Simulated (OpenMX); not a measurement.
# AlIr (Pm-3m) in OpenMX: notebook

Aim: see how the results for AlIr move with the level of theory and the settings. Levels: PBE, PBE+D3, PBE+D3(BJ), PBE+D4. Tasks: single point.

All numbers are computed with OpenMX 3.8.5; they aren't measurements. Logs are shortened: lines on timing, memory, paths and dates and some standing lists are left out, and cuts for length are marked.

## 1. Starting point

Symmetry: Pm-3m, No. 221, cubic system. The conventional cell has a = 2.995 Å, b = 2.995 Å, c = 2.995 Å, α = 90.00°, β = 90.00°, γ = 90.00°. Ir (site symmetry m-3m) has 8 Al at 2.59 Å as nearest neighbours. Al (site symmetry m-3m) has 8 Ir at 2.59 Å as nearest neighbours.

The cell comes from a database or a generator and needn't be the stable form of this composition.

## 2. Single point, PBE

File run.py:

```python
from ase.io import read
from ase.calculators.openmx import OpenMX

atoms = read('AlIr.cif')

def calculator():
    omx = OpenMX(
        label='AlIr',
        command='openmx',
        nohup=True,
        xc='GGA-PBE',
        kpts=(7, 7, 7),
        system_currentdirectory='./',
        data_path='./DFT_DATA13',
        level_of_fileout=0,
        definition_of_atomic_species=[['Ir', 'Ir7.0-s3p2d2f1', 'Ir_PBE13'], ['Al', 'Al7.0-s2p2d1', 'Al_PBE13']],
        atoms_speciesandcoordinates_unit='Ang',
        atoms_speciesandcoordinates=[['1', 'Ir', '0', '0', '0', 7.5, 7.5], ['2', 'Al', '0', '0', '0', 1.5, 1.5]],
        scf_spinpolarization='off',
        scf_electronictemperature=580.226,
        scf_energycutoff=400.0,
        scf_maxiter=100,
        scf_eigenvaluesolver='band',
        scf_mixing_type='rmm-diisk',
        scf_init_mixing_weight=0.05,
        scf_min_mixing_weight=0.001,
        scf_max_mixing_weight=0.3,
        scf_mixing_history=25,
        scf_mixing_startpulay=8,
        scf_criterion=1e-08,
    )
    return omx

atoms.calc = calculator()
print('stress_eV_A3', atoms.get_stress().round(8).tolist())
print('forces_eV_A', atoms.get_forces().round(6).tolist())
print('energy_eV', round(atoms.get_potential_energy(), 6))
```

File AlIr.cif:

```cif
data_AlIr
_cell_length_a 2.99455485
_cell_length_b 2.99455485
_cell_length_c 2.99455485
_cell_angle_alpha 90.00000000
_cell_angle_beta 90.00000000
_cell_angle_gamma 90.00000000
_space_group_name_H-M_alt 'P1'
_space_group_name_Hall 'P 1'
_space_group_IT_number 1
loop_
_space_group_symop_operation_xyz
'x,y,z'
loop_
_atom_site_label
_atom_site_type_symbol
_atom_site_symmetry_multiplicity
_atom_site_Wyckoff_symbol
_atom_site_fract_x
_atom_site_fract_y
_atom_site_fract_z
_atom_site_occupancy
Ir1 Ir 1 a 0.5000000000 0.5000000000 0.5000000000 1
Al1 Al 1 a 0.0000000000 0.0000000000 0.0000000000 1
```

Potentials or basis: OpenMX 2013 PBE set, Ir7.0-s3p2d2f1, Al7.0-s2p2d1, grid cutoff 400 Ry.

Command:

```
python run.py > run.log
```

Log:

```text
Required cutoff energy (Ryd) for 3D-grids = 400.0000
      Used cutoff energy (Ryd) for 3D-grids = 399.4317, 399.4317, 399.4317
  Num. of grids of a-, b-, and c-axes = 36, 36, 36

  Num.Grid1.    36
  Num.Grid2.    36
  Num.Grid3.    36

  Cell_Volume =    181.214658172048 (Bohr^3)
  GridVol     =      0.003884059031 (Bohr^3)
  Cell vectors (bohr) of the grid cell (gtv)
    gtv_a =  0.157191336785,  0.000000000000,  0.000000000000
    gtv_b =  0.000000000000,  0.157191336785,  0.000000000000
    gtv_c =  0.000000000000,  0.000000000000,  0.157191336785
    |gtv_a| =  0.157191336785
    |gtv_b| =  0.157191336785
    |gtv_c| =  0.157191336785

***********************************************************

***********************************************************
                  SCF history at MD= 1
***********************************************************

   SCF=   1  NormRD=  1.000000000000  Uele= -16.745114225173
   SCF=   2  NormRD=  0.643970164486  Uele= -16.730844175110
   SCF=   3  NormRD=  0.589107090479  Uele= -16.713373370232
   SCF=   4  NormRD=  0.420022910120  Uele= -16.670216044213
   SCF=   5  NormRD=  0.289189898111  Uele= -16.673744157358
   SCF=   6  NormRD=  0.198696957504  Uele= -16.677532350063
   SCF=   7  NormRD=  0.136689502218  Uele= -16.680068024100
   SCF=   8  NormRD=  0.094150361634  Uele= -16.681745976384
   SCF=   9  NormRD=  0.002855167070  Uele= -16.685308401988
   SCF=  10  NormRD=  0.000473093961  Uele= -16.684967289165
   SCF=  11  NormRD=  0.000192827308  Uele= -16.685271236380
   SCF=  12  NormRD=  0.000004544919  Uele= -16.685192420541
   SCF=  13  NormRD=  0.000000184557  Uele= -16.685190702423
   SCF=  14  NormRD=  0.000000032878  Uele= -16.685190633580
   SCF=  15  NormRD=  0.000000005787  Uele= -16.685190645514
   SCF=  16  NormRD=  0.000000002449  Uele= -16.685190646748

***********************************************************
        Total energy (Hartree) at MD = 1
***********************************************************

  Uele.        -16.685190646748

  Ukin.         30.604826655918
  UH0.       -1221.707556266576
  UH1.           0.007127230005
  Una.         -21.912095201794
  Unl.         -11.776728784748
  Uxc0.         -7.764163536569
  Uxc1.         -7.764163536569
  Ucore.      1157.614232326554
  Uhub.          0.000000000000
  Ucs.           0.000000000000
  Uzs.           0.000000000000
  Uzo.           0.000000000000
  Uef.           0.000000000000
  UvdW           0.000000000000
  Utot.        -82.698521113778

  Note:
[... 19 lines left out ...]
  (see also PRB 72, 045121(2005) for the energy contributions)

  Chemical potential (Hartree)      -0.199542521809

***********************************************************
           Eigenvalues (Hartree) of SCF KS-eq.
***********************************************************

   Chemical Potential (Hatree) =  -0.19954252180933
   Number of States            =  18.00000000000001
   Eigenvalues
              Up-spin           Down-spin

   kloop=0
   k1=  -0.42857 k2=  -0.42857 k3=  -0.42857

    1   -2.02845238803007  -2.02845238803007
    2   -2.02845225548637  -2.02845225548637
    3   -2.02837064220305  -2.02837064220305
    4   -0.45858533526271  -0.45858533526271
    5   -0.44594843590139  -0.44594843590139
    6   -0.44594829671863  -0.44594829671863
[... 8 lines left out ...]
   15    0.09014605818634   0.09014605818634
   16    0.15356916461462   0.15356916461462
   [... 23 higher levels ...]

   kloop=1
   k1=  -0.42857 k2=  -0.42857 k3=  -0.28571

    1   -2.02883014495605  -2.02883014495605
    2   -2.02880943921442  -2.02880943921442
    3   -2.02664934459572  -2.02664934459572
    4   -0.47467867371093  -0.47467867371093
    5   -0.42760787608561  -0.42760787608561
    6   -0.42316159138530  -0.42316159138530
[... 8 lines left out ...]
   15    0.15665052166162   0.15665052166162
   16    0.28430456926604   0.28430456926604
   [... 23 higher levels ...]

   [... 169 further k-points ...]

   kloop=171
   k1=   0.00000 k2=  -0.00000 k3=   0.00000

    1   -2.02494534592194  -2.02494534592194
    2   -2.02494531770027  -2.02494531770027
    3   -2.02494515297952  -2.02494515297952
    4   -0.65446378317370  -0.65446378317370
    5   -0.41680862334107  -0.41680862334107
    6   -0.41680847373681  -0.41680847373681
[... 8 lines left out ...]
   15    0.36256131590261   0.36256131590261
   16    0.55626914510423   0.55626914510423
   [... 23 higher levels ...]

***********************************************************
                   Mulliken populations
***********************************************************

  Total spin moment (muB)   0.000000000

                    Up spin      Down spin     Sum           Diff
      1   Ir      7.770073599  7.770073599  15.540147197   0.000000000
      2   Al      1.229926401  1.229926401   2.459852803   0.000000000

 Sum of MulP: up   =     9.00000 down          =     9.00000
              total=    18.00000 ideal(neutral)=    18.00000

  Decomposed Mulliken populations

    1   Ir          Up spin      Down spin     Sum           Diff
            multiple
  s           0    0.322362608  0.322362608   0.644725216   0.000000000
   sum over m      0.322362608  0.322362608   0.644725216   0.000000000
  s           1    0.003528314  0.003528314   0.007056628   0.000000000
   sum over m      0.003528314  0.003528314   0.007056628   0.000000000
  s           2    0.004579506  0.004579506   0.009159012   0.000000000
   sum over m      0.004579506  0.004579506   0.009159012   0.000000000
   sum over m+mul  0.330470428  0.330470428   0.660940857   0.000000000
  px          0    0.997665157  0.997665157   1.995330314   0.000000000
  py          0    0.997665163  0.997665163   1.995330327   0.000000000
  pz          0    0.997665131  0.997665131   1.995330262   0.000000000
   sum over m      2.992995452  2.992995452   5.985990903   0.000000000
  px          1    0.163497947  0.163497947   0.326995894   0.000000000
  py          1    0.163498964  0.163498964   0.326997928   0.000000000
  pz          1    0.163498889  0.163498889   0.326997777   0.000000000
   sum over m      0.490495800  0.490495800   0.980991600   0.000000000
   sum over m+mul  3.483491252  3.483491252   6.966982503   0.000000000
  d3z^2-r^2   0    0.691947528  0.691947528   1.383895057   0.000000000
  dx^2-y^2    0    0.691947863  0.691947863   1.383895725   0.000000000
  dxy         0    0.825872059  0.825872059   1.651744117   0.000000000
  dxz         0    0.825872047  0.825872047   1.651744095   0.000000000
  dyz         0    0.825871838  0.825871838   1.651743676   0.000000000
   sum over m      3.861511335  3.861511335   7.723022670   0.000000000
  d3z^2-r^2   1   -0.001576559 -0.001576559  -0.003153118   0.000000000
  dx^2-y^2    1   -0.001576577 -0.001576577  -0.003153153   0.000000000
  dxy         1    0.001576305  0.001576305   0.003152611   0.000000000
  dxz         1    0.001576319  0.001576319   0.003152637   0.000000000
  dyz         1    0.001576142  0.001576142   0.003152283   0.000000000
   sum over m      0.001575630  0.001575630   0.003151260   0.000000000
   sum over m+mul  3.863086965  3.863086965   7.726173931   0.000000000
  f5z^2-3r^2  0    0.015269192  0.015269192   0.030538384   0.000000000
  f5xz^2-xr^2 0    0.014994976  0.014994976   0.029989953   0.000000000
  f5yz^2-yr^2 0    0.014995027  0.014995027   0.029990055   0.000000000
  fzx^2-zy^2  0    0.014830510  0.014830510   0.029661021   0.000000000
  fxyz        0    0.002725934  0.002725934   0.005451869   0.000000000
  fx^3-3*xy^2 0    0.015104657  0.015104657   0.030209314   0.000000000
  f3yx^2-y^3  0    0.015104656  0.015104656   0.030209313   0.000000000
   sum over m      0.093024953  0.093024953   0.186049906   0.000000000
   sum over m+mul  0.093024953  0.093024953   0.186049906   0.000000000

    2   Al          Up spin      Down spin     Sum           Diff
            multiple
  s           0    0.379273530  0.379273530   0.758547060   0.000000000
   sum over m      0.379273530  0.379273530   0.758547060   0.000000000
  s           1    0.008516701  0.008516701   0.017033402   0.000000000
   sum over m      0.008516701  0.008516701   0.017033402   0.000000000
   sum over m+mul  0.387790231  0.387790231   0.775580462   0.000000000
  px          0    0.172746110  0.172746110   0.345492220   0.000000000
  py          0    0.172746849  0.172746849   0.345493698   0.000000000
  pz          0    0.172746807  0.172746807   0.345493613   0.000000000
   sum over m      0.518239765  0.518239765   1.036479531   0.000000000
  px          1    0.005530842  0.005530842   0.011061685   0.000000000
  py          1    0.005530740  0.005530740   0.011061480   0.000000000
  pz          1    0.005530762  0.005530762   0.011061525   0.000000000
   sum over m      0.016592345  0.016592345   0.033184690   0.000000000
   sum over m+mul  0.534832110  0.534832110   1.069664221   0.000000000
  d3z^2-r^2   0    0.048907788  0.048907788   0.097815576   0.000000000
  dx^2-y^2    0    0.048907826  0.048907826   0.097815652   0.000000000
  dxy         0    0.069829445  0.069829445   0.139658889   0.000000000
  dxz         0    0.069829440  0.069829440   0.139658879   0.000000000
  dyz         0    0.069829562  0.069829562   0.139659123   0.000000000
   sum over m      0.307304060  0.307304060   0.614608119   0.000000000
   sum over m+mul  0.307304060  0.307304060   0.614608119   0.000000000

***********************************************************
       xyz-coordinates (Ang) and forces (Hartree/Bohr)
***********************************************************

<coordinates.forces
  2
    1    Ir     1.49728   1.49728   1.49728  -0.000000000027 -0.000000000000 -0.000000000000
    2    Al     0.00000   0.00000   0.00000   0.000000000026 -0.000000000000 -0.000000000000
coordinates.forces>

***********************************************************
       Fractional coordinates of the final structure
***********************************************************

     1     Ir     0.50000000000000   0.50000000000000   0.50000000000000
     2     Al     0.00000000000000   0.00000000000000   0.00000000000000
```

It took 1.9 min on 1 thread of Arm Neoverse V2, shared host; peak memory 0.86 GiB.

Results:

| Property | Result |
| --- | --- |
| Free energy | -2250.3454 eV |
| Pressure | 5.5 GPa |
| Band gap on the k mesh | none (metal or under the smearing width) |
| Mulliken charges | Ir -0.54; Al +0.54 e |

Levels at points of the mesh, in eV from the Fermi level:
| k point | band 5 | band 6 | band 7 | band 8 | band 9 | band 10 | band 11 | band 12 | band 13 | band 14 |
| --- | --- | --- | --- | --- | --- | --- | --- | --- | --- | --- |
| (0.00, 0.00, 0.00) | -5.91 | -5.91 | -1.84 | -1.84 | -1.84 | 4.19 | 4.19 | 4.19 | 9.85 | 9.85 |

Caveat: Mulliken charges move with the basis; the basis of atomic orbitals isn't converged, which shifts pressures, moduli and gaps. The run has no spin-orbit coupling, so splittings on Ir are missing.

## 3. Single point, PBE+D3

run.py, as its differences from that of step 2:

```diff
@@ -2,2 +2,4 @@
 from ase.calculators.openmx import OpenMX
+from ase.calculators.mixing import SumCalculator
+from dftd3.ase import DFTD3
 
@@ -31,3 +33,3 @@
     )
-    return omx
+    return SumCalculator([omx, DFTD3(method='pbe', damping='d3zero')])
 
@@ -37 +39,2 @@
 print('energy_eV', round(atoms.get_potential_energy(), 6))
+print('dispersion_eV', round(atoms.calc.mixer.calcs[1].get_potential_energy(atoms), 6))
```

AlIr.cif is that of step 2.

Potentials or basis: OpenMX 2013 PBE set, Ir7.0-s3p2d2f1, Al7.0-s2p2d1, grid cutoff 400 Ry.

Command:

```
python run.py > run.log
```

It took 1.9 min on 1 thread of Arm Neoverse V2, shared host; peak memory 0.86 GiB.

It converged, with:

```
Free energy                : -2251.2870 eV
Pressure                   : -1.9 GPa
Band gap on the k mesh     : none (metal or under the smearing width)
Mulliken charges           : Ir -0.54; Al +0.54 e
Dispersion energy per atom : -0.471 eV
```

Levels at points of the mesh, in eV from the Fermi level:
| k point | band 6 | band 7 | band 8 | band 9 | band 10 | band 11 | band 12 | band 13 |
| --- | --- | --- | --- | --- | --- | --- | --- | --- |
| (0.00, 0.00, 0.00) | -5.91 | -1.84 | -1.84 | -1.84 | 4.19 | 4.19 | 4.19 | 9.85 |

Caveat: Mulliken charges move with the basis; the basis of atomic orbitals isn't converged, which shifts pressures, moduli and gaps; pairwise dispersion overbinds metals, which lowers pressure and volume. Spin-orbit coupling is left out, which matters for the levels of Ir.

## 4. Single point, PBE+D3(BJ)

run.py, as its differences from that of step 3:

```diff
@@ -33,3 +33,3 @@
     )
-    return SumCalculator([omx, DFTD3(method='pbe', damping='d3zero')])
+    return SumCalculator([omx, DFTD3(method='pbe', damping='d3bj')])
```

AlIr.cif is that of step 3.

Command:

```
python run.py > run.log
```

It took 1.9 min on 1 thread of Arm Neoverse V2, shared host; peak memory 0.86 GiB.

It converged, with:

```yaml
Free_energy: -2251.4997 eV
Pressure: -1.7 GPa
Band_gap_on_the_k_mesh: none (metal or under the smearing width)
Mulliken_charges: Ir -0.54; Al +0.54 e
Dispersion_energy_per_atom: -0.577 eV
```

Levels at points of the mesh, in eV from the Fermi level:
```tsv
k point	band 5	band 6	band 7	band 8	band 9	band 10	band 11	band 12	band 13	band 14
(0.00, 0.00, 0.00)	-5.91	-5.91	-1.84	-1.84	-1.84	4.19	4.19	4.19	9.85	9.85
```

Caveat: Mulliken charges move with the basis; the basis of atomic orbitals isn't converged, which shifts pressures, moduli and gaps; pairwise dispersion overbinds metals, which lowers pressure and volume.

## 5. Single point, PBE+D4

run.py, as its differences from that of step 4:

```diff
@@ -3,3 +3,3 @@
 from ase.calculators.mixing import SumCalculator
-from dftd3.ase import DFTD3
+from dftd4.ase import DFTD4
 
@@ -33,3 +33,3 @@
     )
-    return SumCalculator([omx, DFTD3(method='pbe', damping='d3bj')])
+    return SumCalculator([omx, DFTD4(method='pbe')])
```

AlIr.cif is that of step 4.

Command:

```
python run.py > run.log
```

Wall time 1.9 min (1 thread of Arm Neoverse V2, shared host); peak memory 0.86 GiB.

The run converged. Its results:

* Free energy: -2251.6901 eV
* Pressure: -2.0 GPa
* Band gap on the k mesh: none (metal or under the smearing width)
* Mulliken charges: Ir -0.54; Al +0.54 e
* Dispersion energy per atom: -0.672 eV

Levels at points of the mesh, in eV from the Fermi level:
| k point | band 6 | band 7 | band 8 | band 9 | band 10 | band 11 | band 12 | band 13 |
| --- | --- | --- | --- | --- | --- | --- | --- | --- |
| (0.00, 0.00, 0.00) | -5.91 | -1.84 | -1.84 | -1.84 | 4.19 | 4.19 | 4.19 | 9.85 |

Caveat: Mulliken charges move with the basis; the basis of atomic orbitals isn't converged, which shifts pressures, moduli and gaps; pairwise dispersion overbinds metals, which lowers pressure and volume. The run has no spin-orbit coupling, so splittings on Ir are missing.

## 6. The runs side by side

```tsv
level	gap on the mesh (eV)	pressure (GPa)
PBE	none	5.5
PBE+D3	none	-1.9
PBE+D3(BJ)	none	-1.7
PBE+D4	none	-2.0
```

Alike in all rows: task single point; potentials or basis OpenMX 2013 PBE set, Ir7.0-s3p2d2f1, Al7.0-s2p2d1, grid cutoff 400 Ry; no spin polarisation; cell as given; k mesh 7 × 7 × 7; smearing fermi-dirac 0.05 eV.

Caveats: the basis of atomic orbitals isn't converged, which shifts pressures, moduli and gaps; pairwise dispersion overbinds metals, which lowers pressure and volume (some runs).

Total energies depend on the potentials used, so only differences within one code and one set of settings carry meaning.
